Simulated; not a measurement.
# A point defect in ZnS

Theory: DFT PBE, scalar-relativistic, plane waves, PAW. Settings: 420 eV cutoff, 2×2×2 k-mesh, Gaussian smearing of 0.01 eV, collinear spin in charge +1, -1 alone.

Host crystal, relaxed:

```cif
data_structure
_symmetry_space_group_name_H-M 'P 1'
_symmetry_Int_Tables_number 1
_cell_length_a 3.8462
_cell_length_b 3.8462
_cell_length_c 12.5887
_cell_angle_alpha 90.000
_cell_angle_beta 90.000
_cell_angle_gamma 120.000
_cell_volume 161.27
loop_
_atom_site_label
_atom_site_type_symbol
_atom_site_fract_x
_atom_site_fract_y
_atom_site_fract_z
_atom_site_occupancy
Zn1 Zn 0.66667 0.33333 0.75004 1
Zn2 Zn 0.33333 0.66667 0.25004 1
Zn3 Zn 0.00000 0.00000 0.50009 1
Zn4 Zn 0.00000 0.00000 0.00009 1
S1 S 0.66667 0.33333 0.93761 1
S2 S 0.33333 0.66667 0.43761 1
S3 S 0.00000 0.00000 0.68726 1
S4 S 0.00000 0.00000 0.18726 1
```

Supercell of 32 atoms, rows in host cell vectors: -2 -2 0; 2 0 0; 0 0 1. Atoms relax at the host's cell from a start displaced at random by 0.05 Å near the defect, so other minima may exist. The cell is small, so energies carry finite-size errors of tenths of an eV. The host's Kohn–Sham gap is 2.05 eV. Atoms are taken from and returned to the elements' standard states. Charged cells are corrected for image charges with the computed static dielectric tensor (mean 9.3) and aligned with the host's potential at far atoms (alignment terms reach 0.21 eV; the program doubts the alignment in some charges, where it is up to 0.21 eV). No band-filling term is added, and the Fermi level counts from the host's valence band top.

Starting moments were lost in some runs.

The defect is a foreign atom on a Zn site at (0.667, 0.333, 0.750) of the host cell.

```tsv
charge	E_f at the valence band top (eV)	over the neutral state (eV)	moment (μB)	largest move (Å)	atoms near the site
+1	-1.31	0.11	0.17	0.44	3 S at 2.60 Å, 1 S at 2.61 Å
0	-1.42	0.00	0.00	0.41	3 S at 2.59 Å, 1 S at 2.60 Å
-1	1.49	2.90	0.00	0.46	1 S at 2.58 Å, 3 S at 2.60 Å
```

Among the charges computed the stable one is 0 at the valence band top and stays so across the gap. In charge +1, -1 the extra carrier would gain by moving to a band edge of the host, so it isn't bound in the gap. In charge +1, -1 the cell has partly filled bands: a level of the defect may be part filled, the carrier may sit in the host's bands, or levels may cross between the k points, so transitions that involve it are doubtful. Other sites of the defect weren't tried. Fractional moments come from partly filled bands of the small cell.

(1) Which element is it? Judge by the nearest distance in charge 0 and covalent radii.
A. Ca
B. Cs
C. Be
D. Y
E. C

Results:

(1) A. The nearest neighbour is S at 2.59 Å, and the summed covalent radii with S are 2.01 Å for Be, 1.81 Å for C, 2.81 Å for Ca, 3.49 Å for Cs, 2.95 Å for Y, so Ca fits best. Bonds can miss such sums by a tenth of an ångström or more.

Time and hardware: 7 of the runs behind this needed 4 s to 2.1 min of wall time each (median 25 s), on 1 to 10 threads of Intel Xeon 6975P-C (Granite Rapids) or Intel Xeon Platinum 8259CL (Skylake/Cascade Lake), where recorded. Among them: PBE single point, 13 s on 4 threads; PBE relaxation (3 runs), 47 s to 2.1 min each on 4 threads. Launch command of the longest: `dft run input.yaml --threads 4 --pin off --max-ram 10240MiB --backend cpu --events-out ev --progress --plain --runs-dir out`. This isn't a like-for-like benchmark. Some machines were shared, and the program was a development build.
